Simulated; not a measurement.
## LiPd: the change of pressure and energy less free atoms with volume per atom

Results calculated with an electronic-structure code, not measured. Periodic Kohn-Sham DFT of a crystal at fixed atoms; pressure and stress are positive in compression; the energy is the free energy less that of spherical unpolarised free atoms; site moments are those in the method's own spheres, positive along +z.

Cell of the first row (space group P-6m2, No. 187):
```
cell vectors (Å)
   2.7296     0.0000     0.0000
  -1.3648     2.3639     0.0000
   0.0000     0.0000     4.0929
atoms (fractions of the cell vectors)
Li  0.66667  0.33333  0.00000
Pd  0.00000  0.00000  0.50000
```

Settings of every row: method all-electron LAPW; functional PBE; relativity scalar; k mesh 14x14x8; filling fermi-dirac; smearing width 0.05 eV; basis error target 1 meV/atom; nucleus gaussian.

Atom start moment: 0 on all atoms.

| row | volume per atom (Å³) | pressure (GPa) | energy less free atoms (eV/atom) |
| --- | --- | --- | --- |
| 1 | 13.205 | 6.509 | -3.236 |
| 2 | 13.48 | 4.292 | -3.2452 |
| 3 | 13.755 | ? | ? |
| 4 | 14.03 | 0.556 | -3.2533 |
| 5 | 14.305 | -1.012 | -3.2529 |

Question: what pressure and energy less free atoms should row 3 give?

Worked fit of pressure. Take u = (V_r/V)^(2/3) − 1 with V_r = 13.755 Å³ an atom, which is twice the finite (Eulerian) strain; such expansions in the strain, on which the Birch-Murnaghan equation of state is built, carry the rest volume and the bulk modulus. The shown rows have u = 0.02758, 0.01355, -0.01311, -0.0258. Least squares give pressure = 2.3165 + 140.092 × u + 431 × u² GPa; a straight line predicts inner rows, each left out in turn, worse (root mean square 0.18 against 0.0049 GPa). The rows lie off it by 0.001, -0.002, 0.002, -0.001. The pressure vanishes at u = -0.0175, or V = 14.12 Å³ an atom, and there the bulk modulus at fixed shape and fractions is B = −V dP/dV = (2/3)(1 + u) dP/du = 81.9 GPa. Letting shape and atoms relax would as a rule lower it, by much in layered, chain or molecular crystals. The withheld row has u = 0, so the fit gives 2.3165 + 140.092 × (0) + 431 × (0)² = 2.317 GPa.

The calculation gave 2.317 GPa. The fit meets it to the printed digit.

Worked fit of energy less free atoms. Take u = (V_r/V)^(2/3) − 1 with V_r = 13.755 Å³ an atom, which is twice the finite (Eulerian) strain; such expansions in the strain, on which the Birch-Murnaghan equation of state is built, carry the rest volume and the bulk modulus. The shown rows have u = 0.02758, 0.01355, -0.01311, -0.0258. Least squares give energy less free atoms = −3.25084 + 0.3011 × u + 8.59 × u² eV/atom; a straight line predicts inner rows, each left out in turn, worse (root mean square 0.0035 against 3.4e-05 eV/atom). All shown rows lie on it to the printed digit. Its lowest point lies at u = -0.0175, or V = 14.12 Å³ an atom, and the curvature there gives the bulk modulus at fixed shape and fractions, B = (4/9)(1 + u)² E″(u)/V = 83.6 GPa. Letting shape and atoms relax would as a rule lower it, by much in layered, chain or molecular crystals. The withheld row has u = 0, so the fit gives −3.25084 + 0.3011 × (0) + 8.59 × (0)² = -3.2508 eV/atom.

The calculation gave -3.2509 eV/atom. The fit lies 0.0001 eV/atom (0.58 % of the column's range) above it, one unit of the last digit.

Cost: 5 timed runs behind this (inputs of 2 atoms) took 51 to 61 s of wall time each (median 54 s), on one thread (processor not recorded). The program was a development build.
